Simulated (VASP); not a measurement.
# CuCl2 (I4/mmm) in VASP: notebook

Aim: see how the results for CuCl2 move with the level of theory and the settings. Levels: PBE, LDA. Tasks: single point.

Program: VASP 6.6.1. These are calculated values, not measurements. Logs are shortened: lines on timing, memory, paths and dates and some standing lists are left out, and cuts for length are marked.

## (1) The structure

The structure is tetragonal, space group I4/mmm (No. 139). Conventional cell: a = 4.510 Å, b = 4.510 Å, c = 13.720 Å, α = 90.00°, β = 90.00°, γ = 90.00°. Around Cu (site symmetry 4/mmm) lie 4 Cl at 2.25 Å. Cl (site symmetry mmm) is surrounded by 2 Cu at 2.25 Å.

Measurements of this composition are mostly on another form, of space group No. 12.

## (2) Single point, PBE

run.py reads:

```python
from ase import Atoms
from ase.calculators.vasp import Vasp
from ase.dft.bandgap import bandgap

atoms = Atoms(
    ['Cu', 'Cl', 'Cl'],
    cell=[[-2.254859, 2.254859, 6.859903], [2.254859, -2.254859, 6.859903], [2.254859, 2.254859, -6.859903]],
    scaled_positions=[[0.0, 0.0, 0.0], [0.0, 0.5, 0.5], [0.5, 0.0, 0.5]],
    pbc=True,
)
calc = Vasp(
    directory='calc',
    xc='pbe',
    pp='PBE',
    setups='recommended',
    prec='Accurate',
    encut=520,
    ediff=1e-07,
    ismear=0,
    sigma=0.05,
    lreal=False,
    lasph=True,
    nelm=80,
    algo='Normal',
    isif=2,
    lwave=False,
    lcharg=True,
    lelf=True,
    lvhar=True,
    kpts=[8, 8, 8],
    gamma=True,
    nbands=20,
)
atoms.calc = calc

print('energy (eV):', atoms.get_potential_energy())
print('free energy (eV):', atoms.get_potential_energy(force_consistent=True))
print('forces (eV/A):')
print(atoms.get_forces())
print('stress (eV/A^3, Voigt):', atoms.get_stress())
print('Fermi level (eV):', calc.get_fermi_level())
gap, top, bottom = bandgap(calc)
print('band gap (eV):', gap, 'from (spin, k, band)', top, 'to', bottom)
```

Potentials or basis: VASP PAW PBE potentials, release 64 (Cu, Cl).

Run with:

```console
python run.py
```

Log:

```text
energy (eV): -8.34909188
free energy (eV): -8.3508978
forces (eV/A):
[[ 0.  0. -0.]
 [-0.  0.  0.]
 [ 0. -0. -0.]]
stress (eV/A^3, Voigt): [-0.00279236 -0.00279236  0.00029192 -0.         -0.         -0.        ]
Fermi level (eV): -3.1059141
band gap (eV): 0.0 from (spin, k, band) (None, None, None) to (None, None, None)
```

OUTCAR:

```text
ENCUT = 520.000000
   EDIFF = 1.00e-07
   GGA = PE
   PREC = Accurate
   ISIF = 2
   ISMEAR = 0
   NELM = 80
   LASPH = .TRUE.
   LREAL = .FALSE.

 ion  position               nearest neighbor table
   1  0.000  0.000  0.000-   2 2.25   3 2.25   2 2.25   3 2.25
   2  0.000  0.500  0.500-   1 2.25   1 2.25
   3  0.500  0.000  0.500-   1 2.25   1 2.25

  LATTYP: Found a body centered tetragonal cell.
 ALAT       =     4.5097180000
 C/A-ratio  =     3.0422758141

  Lattice vectors:

 A1 = (  -2.2548590000,   2.2548590000,   6.8599030000)
 A2 = (   2.2548590000,  -2.2548590000,   6.8599030000)
 A3 = (   2.2548590000,   2.2548590000,  -6.8599030000)

Analysis of symmetry for initial positions (statically):
=====================================================================
 Subroutine PRICEL returns:
 Original cell was already a primitive cell.

 Routine SETGRP: Setting up the symmetry group for a
 body centered tetragonal supercell.

 Subroutine GETGRP returns: Found 16 space group operations
 (whereof 16 operations were pure point group operations)
 out of a pool of 16 trial point group operations.

The static configuration has the point symmetry D_4h.

Analysis of symmetry for dynamics (positions and initial velocities):
=====================================================================
 Subroutine PRICEL returns:
 Original cell was already a primitive cell.

 Routine SETGRP: Setting up the symmetry group for a
 body centered tetragonal supercell.

 Subroutine GETGRP returns: Found 16 space group operations
 (whereof 16 operations were pure point group operations)
 out of a pool of 16 trial point group operations.

The dynamic configuration has the point symmetry D_4h.

 Subroutine INISYM returns: Found 16 space group operations
 (whereof 16 operations are pure point group operations),
 and found     1 'primitive' translations

----------------------------------------------------------------------------------------

                                     Primitive cell

  volume of cell :     139.5137

  direct lattice vectors                    reciprocal lattice vectors
    -2.254859000  2.254859000  6.859903000     0.000000000  0.221743355  0.072887328
     2.254859000 -2.254859000  6.859903000     0.221743355  0.000000000  0.072887328
     2.254859000  2.254859000 -6.859903000     0.221743355  0.221743355  0.000000000

  length of vectors
     7.564856072  7.564856072  7.564856072     0.233415248  0.233415248  0.313592460

  position of ions in fractional coordinates (direct lattice)
     0.000000000  0.000000000  0.000000000
     0.000000000  0.500000000  0.500000000
     0.500000000  0.000000000  0.500000000

  ion indices of the primitive-cell ions
   primitive index   ion index
                 1           1
                 2           2
                 3           3

----------------------------------------------------------------------------------------

 KPOINTS: KPOINTS created by Atomic Simulation Env

Automatic generation of k-mesh.
 Grid dimensions read from file:
 generate k-points for:    8    8    8

 Generating k-lattice:

  Cartesian coordinates                     Fractional coordinates (reciprocal lattice)
     0.000000000  0.027717919  0.009110916     0.125000000  0.000000000  0.000000000
     0.027717919  0.000000000  0.009110916     0.000000000  0.125000000  0.000000000
     0.027717919  0.027717919  0.000000000     0.000000000  0.000000000  0.125000000

  Length of vectors
     0.029176906  0.029176906  0.039199058

  Shift w.r.t. Gamma in fractional coordinates (k-lattice)
     0.000000000  0.000000000  0.000000000

 Subroutine IBZKPT returns following result:
 ===========================================

 Found     59 irreducible k-points:

 Following reciprocal coordinates:
            Coordinates               Weight
  0.000000  0.000000  0.000000      1.000000
  0.125000  0.000000  0.000000      8.000000
  0.250000  0.000000  0.000000      8.000000
  0.375000 -0.000000  0.000000      8.000000
  0.500000  0.000000  0.000000      4.000000
  0.125000  0.125000  0.000000      8.000000
[... 16 lines left out ...]
  0.250000  0.125000  0.125000     16.000000
  0.375000  0.125000  0.125000      8.000000
 [... further k-points ...]
   k-points           NKPTS =     59   k-points in BZ     NKDIM =     59   number of bands    NBANDS=     20
   number of dos      NEDOS =    301   number of ions     NIONS =      3
   total plane-waves  NPLWV = 175616
   dimension x,y,z NGX =    56 NGY =   56 NGZ =   56
   dimension x,y,z NGXF=   112 NGYF=  112 NGZF=  112
   ions per type =               1   2
   NGX,Y,Z   is equivalent  to a cutoff of  12.31, 12.31, 12.31 a.u.
   NGXF,Y,Z  is equivalent  to a cutoff of  24.61, 24.61, 24.61 a.u.
 SYSTEM =  unknown system
   PREC   = accura    normal or accurate (medium, high low for compatibility)
   ISTART =      0    job   : 0-new  1-cont  2-samecut
   ICHARG =      2    charge: 1-file 2-atom 10-const
   ISPIN  =      1    spin polarized calculation?
   LNONCOLLINEAR =      F non collinear calculations
   LSORBIT =      F    spin-orbit coupling
   LASPH  =      T    aspherical Exc in radial PAW
   ENCUT  =  520.0 eV  38.22 Ry    6.18 a.u.  14.07 14.07 14.07*2*pi/ulx,y,z
   NELM   =     80;   NELMIN=  2; NELMDL= -5     # of ELM steps
   EDIFF  = 0.1E-06   stopping-criterion for ELM
   LREAL  =      F    real-space projection
   EDIFFG = 0.1E-05   stopping-criterion for IOM
   NSW    =      0    number of steps for IOM
   IBRION =     -1    ionic relax: 0-MD 1-quasi-New 2-CG
   NFREE  =      0    steps in history (QN), initial steepest desc. (CG)
   ISIF   =      2    stress and relaxation
   ISYM   =      2    0-nonsym 1-usesym 2-fastsym
   POTIM  = 0.5000    time-step for ionic-motion
   TEBEG  =    0.0;   TEEND  =   0.0 temperature during run
   PSTRESS=    0.0 pullay stress
   NELECT =      25.0000    total number of electrons
   NUPDOWN=      -1.0000    fix difference up-down
   EMIN   =  10.00;   EMAX   =-10.00  energy-range for DOS
   EFERMI =   0.00;   METHOD = LEGACY
   ISMEAR =     0;   SIGMA  =   0.05  broadening in eV -4-tet -1-fermi 0-gaus
   EFERMI_NEDOS =   21; number of points for ismear=-14 and -15
   IALGO  =     38    algorithm
   IMIX   =      4    mixing-type and parameters
     AMIX     =   0.40;   BMIX     =  1.00
     AMIX_MAG =   1.60;   BMIX_MAG =  1.00
  volume/ion in A,a.u.               =      46.50       313.83
  Fermi-wavevector in a.u.,A,eV,Ry     =   0.922959  1.744140 11.590177  0.851854
  Thomas-Fermi vector in A             =   2.048543
   LORBIT       =      0    0 simple, 1 ext, 2 COOP (PROOUT), +10 PAW based schemes
   GGA     = PE    functional components
   LHFCALC =     F    Hartree Fock is set to
   AEXX    =    0.0000 exact exchange contribution
   IVDW    =     0    specifies the selected vdW correction
   LEPSILON=     F    determine dielectric tensor
   LRPA    =     F    only Hartree local field effects (RPA)
 non-spin polarized calculation
 Gauss-broadening in eV      SIGMA  =   0.05
  energy-cutoff  :      520.00
  volume of cell :      139.51
 maximum number of plane-waves:      3797
   NGX = 29   NGY = 29   NGZ = 29

 number of electron      25.0000002 magnetization

 Free energy of the ion-electron system (eV)
  ---------------------------------------------------
  ext. energy  EPLUGINS =         0.00000000
  ---------------------------------------------------
  free energy    TOTEN  =        -8.35089780 eV

  energy without entropy =       -8.34728597  energy(sigma->0) =       -8.34909188

 E-fermi :  -3.1059     XC(G=0):  -5.2969

 val. band max:       -3.1374839090   @ k =  -0.3750   0.3750   0.2500
 cond. band min:      -3.0015970572   @ k =   0.5000   0.3750   0.0000
 fundamental gap:      0.1358868519
 Fermi energy:        -3.1059140967

 k-point     1 :       0.0000    0.0000    0.0000
  band No.  band energies     occupation
      1     -17.6814      2.00000
      2     -16.5493      2.00000
      3      -6.8405      2.00000
      4      -6.8405      2.00000
      5      -5.3925      2.00000
      6      -5.0080      2.00000
[... 12 lines left out ...]
     19       7.1916      0.00000
[... 513 lines left out ...]
      4      -7.0986      2.00000
      5      -6.4880      2.00000
      6      -5.5480      2.00000
[... 12 lines left out ...]
     19       6.5906      0.00000
     20       7.7083      0.00000

 [... further k-points ...]

------------------------ aborting loop because EDIFF is reached ----------------------------------------

  FORCE on cell =-STRESS in cart. coord.  units (eV):
  Direction    XX          YY          ZZ          XY          YZ          ZX
  --------------------------------------------------------------------------------------
  -------------------------------------------------------------------------------------
  Total        0.3895726      0.3895726     -0.0407261      0.0000000      0.0000000      0.0000000
  in kB        4.4738579      4.4738579     -0.4676997      0.0000000      0.0000000      0.0000000
  external PRESSURE =       2.8266720 kB  Pullay stress =       0.0000000 kB

 VOLUME and BASIS-vectors are now :
 -----------------------------------------------------------------------------
  energy-cutoff  :      520.00
  volume of cell :      139.51
      direct lattice vectors                 reciprocal lattice vectors
    -2.254859000  2.254859000  6.859903000     0.000000000  0.221743355  0.072887328
     2.254859000 -2.254859000  6.859903000     0.221743355  0.000000000  0.072887328
     2.254859000  2.254859000 -6.859903000     0.221743355  0.221743355  0.000000000

 POSITION                                       TOTAL-FORCE (eV/Angst)
 -----------------------------------------------------------------------------------
      0.00000      0.00000      0.00000         0.000000      0.000000     -0.000000
      2.25486      0.00000      0.00000        -0.000000      0.000000      0.000000
      0.00000      2.25486      0.00000         0.000000     -0.000000     -0.000000
 -----------------------------------------------------------------------------------
    total drift:                               -0.000000      0.000000      0.000000

  FREE ENERGIE OF THE ION-ELECTRON SYSTEM (eV)
  ---------------------------------------------------
  free  energy   TOTEN  =        -8.3508977972 eV

  energy  without entropy=       -8.3472859672  energy(sigma->0) =       -8.34909188
```

INCAR:

```text
ENCUT = 520.000000
SIGMA = 0.050000
EDIFF = 1.00e-07
ALGO = Normal
GGA = PE
PREC = Accurate
ISIF = 2
ISMEAR = 0
NBANDS = 20
NELM = 80
LASPH = .TRUE.
LCHARG = .TRUE.
LELF = .TRUE.
LVHAR = .TRUE.
LWAVE = .FALSE.
LREAL = .FALSE.
```

It took 5.6 min on 1 thread of AMD EPYC 9R14 (Zen 4), shared host; peak memory 0.49 GiB.

What came out:

```
Free energy            : -8.3509 eV
Pressure               : 0.3 GPa
Band gap on the k mesh : none (metal or under the smearing width)
```

Caveat: an odd number of electrons without spin polarisation forces a metal; a magnetic or distorted state may lie lower; the run has no spin polarisation; semilocal functionals often make such compounds metallic where correlation or magnetic order opens a gap, which also shifts bond lengths.

## (3) Single point, PBE

INCAR reads:

```
PREC = Accurate
ENCUT = 550
EDIFF = 1E-6
ISMEAR = 0
SIGMA = 0.1
LREAL = F
LASPH = T
NELM = 80
ALGO = Normal
ISIF = 2
LWAVE = F
LCHARG = F
GGA = PE
```

KPOINTS reads:

```
regular mesh
0
Gamma
  8 8 8
```

POSCAR reads:

```
CuCl2
1.0
   -2.2548590000      2.2548590000      6.8599030000
    2.2548590000     -2.2548590000      6.8599030000
    2.2548590000      2.2548590000     -6.8599030000
Cu Cl
1 2
Cartesian
    0.0000000000      0.0000000000      0.0000000000
    2.2548590000      0.0000000000      0.0000000000
    0.0000000000      2.2548590000      0.0000000000
```

Potentials or basis: VASP PAW PBE potentials, release 64 (Cu_GW, Cl_GW).

Run with:

```console
cat potpaw_PBE.64/Cu_GW/POTCAR potpaw_PBE.64/Cl_GW/POTCAR > POTCAR
mpirun -np 1 vasp_std > vasp.out
```

OUTCAR:

```text
PREC = Accurate
   ENCUT = 550
   EDIFF = 1E-6
   ISMEAR = 0
   LREAL = F
   LASPH = T
   NELM = 80
   ISIF = 2
   GGA = PE

 ion  position               nearest neighbor table
   1  0.000  0.000  0.000-   2 2.25   3 2.25   2 2.25   3 2.25
   2  0.000  0.500  0.500-   1 2.25   1 2.25
   3  0.500  0.000  0.500-   1 2.25   1 2.25

  LATTYP: Found a body centered tetragonal cell.
 ALAT       =     4.5097180000
 C/A-ratio  =     3.0422758141
[... 651 lines left out ...]

  FORCE on cell =-STRESS in cart. coord.  units (eV):
  Direction    XX          YY          ZZ          XY          YZ          ZX
  --------------------------------------------------------------------------------------
  -------------------------------------------------------------------------------------
  Total        0.2938427      0.2938427     -0.1435636      0.0000000      0.0000000      0.0000000
  in kB        3.3744945      3.3744945     -1.6486871      0.0000000      0.0000000      0.0000000
  external PRESSURE =       1.7001006 kB  Pullay stress =       0.0000000 kB

 VOLUME and BASIS-vectors are now :
 -----------------------------------------------------------------------------
  energy-cutoff  :      550.00
  volume of cell :      139.51
      direct lattice vectors                 reciprocal lattice vectors
    -2.254859000  2.254859000  6.859903000     0.000000000  0.221743355  0.072887328
     2.254859000 -2.254859000  6.859903000     0.221743355  0.000000000  0.072887328
     2.254859000  2.254859000 -6.859903000     0.221743355  0.221743355  0.000000000

 POSITION                                       TOTAL-FORCE (eV/Angst)
 -----------------------------------------------------------------------------------
      0.00000      0.00000      0.00000        -0.000000     -0.000000     -0.000000
      2.25486      0.00000      0.00000         0.000000     -0.000000      0.000000
      0.00000      2.25486      0.00000         0.000000      0.000000     -0.000000
 -----------------------------------------------------------------------------------
    total drift:                               -0.000000     -0.000000     -0.000000

  FREE ENERGIE OF THE ION-ELECTRON SYSTEM (eV)
  ---------------------------------------------------
  free  energy   TOTEN  =        -8.3572733114 eV

  energy  without entropy=       -8.3461095113  energy(sigma->0) =       -8.35169141
```

Wall time 5 min (1 thread of AMD EPYC 9R45 (Zen 5), shared host); peak memory 0.57 GiB.

Results:

* Free energy: -8.3573 eV
* Pressure: 0.2 GPa
* Band gap on the k mesh: none (metal or under the smearing width)

Stress tensor (GPa, compression positive):
```
 0.34  0.00  0.00
 0.00  0.34  0.00
 0.00  0.00 -0.16
```

Caveat: an odd number of electrons without spin polarisation forces a metal; a magnetic or distorted state may lie lower; the run has no spin polarisation; semilocal functionals often make such compounds metallic where correlation or magnetic order opens a gap, which also shifts bond lengths. With open d or f shells a metallic result of PBE can be an artefact of self-interaction; +U or a hybrid may open a gap.

## (4) Single point, PBE

run.py reads:

```python
from ase.calculators.vasp import Vasp
from ase.dft.bandgap import bandgap
from ase.io import read

atoms = read('CuCl2.cif', primitive_cell=True, subtrans_included=False)
calc = Vasp(
    directory='calc',
    xc='pbe',
    pp='PBE',
    setups={'base': 'minimal', 'Cu': '_GW', 'Cl': '_GW'},
    prec='Accurate',
    encut=550,
    ediff=1e-06,
    ismear=0,
    sigma=0.1,
    lreal=False,
    lasph=True,
    nelm=100,
    algo='Fast',
    isif=2,
    lwave=False,
    lcharg=True,
    lelf=True,
    lvhar=True,
    kpts=[8, 8, 8],
    gamma=True,
)
atoms.calc = calc

print('energy (eV):', atoms.get_potential_energy())
print('free energy (eV):', atoms.get_potential_energy(force_consistent=True))
print('forces (eV/A):')
print(atoms.get_forces())
print('stress (eV/A^3, Voigt):', atoms.get_stress())
print('Fermi level (eV):', calc.get_fermi_level())
gap, top, bottom = bandgap(calc)
print('band gap (eV):', gap, 'from (spin, k, band)', top, 'to', bottom)
```

CuCl2.cif reads:

```cif
data_CuCl2
_cell_length_a 4.50971800
_cell_length_b 4.50971800
_cell_length_c 13.71980600
_cell_angle_alpha 90.00000000
_cell_angle_beta 90.00000000
_cell_angle_gamma 90.00000000
_space_group_name_H-M_alt 'I4/mmm'
_space_group_name_Hall '-I 4 2'
_space_group_IT_number 139
loop_
_space_group_symop_operation_xyz
'x,y,z'
'-x,-y,-z'
'-y,x,z'
'y,-x,-z'
'-x,-y,z'
'x,y,-z'
'y,-x,z'
'-y,x,-z'
'x,-y,-z'
'-x,y,z'
'-y,-x,-z'
'y,x,z'
'-x,y,-z'
'x,-y,z'
'y,x,-z'
'-y,-x,z'
'x+1/2,y+1/2,z+1/2'
'-x+1/2,-y+1/2,-z+1/2'
'-y+1/2,x+1/2,z+1/2'
'y+1/2,-x+1/2,-z+1/2'
'-x+1/2,-y+1/2,z+1/2'
'x+1/2,y+1/2,-z+1/2'
'y+1/2,-x+1/2,z+1/2'
'-y+1/2,x+1/2,-z+1/2'
'x+1/2,-y+1/2,-z+1/2'
'-x+1/2,y+1/2,z+1/2'
'-y+1/2,-x+1/2,-z+1/2'
'y+1/2,x+1/2,z+1/2'
'-x+1/2,y+1/2,-z+1/2'
'x+1/2,-y+1/2,z+1/2'
'y+1/2,x+1/2,-z+1/2'
'-y+1/2,-x+1/2,z+1/2'
loop_
_atom_site_label
_atom_site_type_symbol
_atom_site_symmetry_multiplicity
_atom_site_Wyckoff_symbol
_atom_site_fract_x
_atom_site_fract_y
_atom_site_fract_z
_atom_site_occupancy
Cu1 Cu 2 a 0.0000000000 0.0000000000 0.0000000000 1
Cl1 Cl 4 c 0.5000000000 0.0000000000 0.0000000000 1
```

Run with:

```console
python run.py
```

Run time: 6.7 min. Hardware: 1 thread of AMD EPYC 9R45 (Zen 5), shared host; peak memory 0.56 GiB.

Results (log left out):

| Item | Value |
| --- | --- |
| Free energy | -8.3573 eV |
| Pressure | 0.2 GPa |
| Band gap on the k mesh | none (metal or under the smearing width) |

Stress tensor (GPa, compression positive):
```
 0.39  0.00  0.00
 0.00  0.39  0.00
 0.00  0.00 -0.11
```

Levels at points of the mesh, in eV from the Fermi level:
```csv
k point,band 11,band 12,band 13,band 14,band 15,band 16
"(0.00, 0.00, 0.00)",-0.97,-0.66,-0.66,3.21,5.76,8.06
"(0.50, 0.00, 0.00)",-0.53,-0.41,-0.32,6.47,6.54,8.04
"(0.50, 0.50, 0.00)",-0.30,0.23,1.97,5.36,8.25,8.38
"(0.50, 0.50, 0.50)",-0.97,-0.66,-0.66,3.28,6.08,7.32
```

Caveat: an odd number of electrons without spin polarisation forces a metal; a magnetic or distorted state may lie lower; the run has no spin polarisation; semilocal functionals often make such compounds metallic where correlation or magnetic order opens a gap, which also shifts bond lengths. With open d or f shells a metallic result of PBE can be an artefact of self-interaction; +U or a hybrid may open a gap.

[end of part 1 of 2]
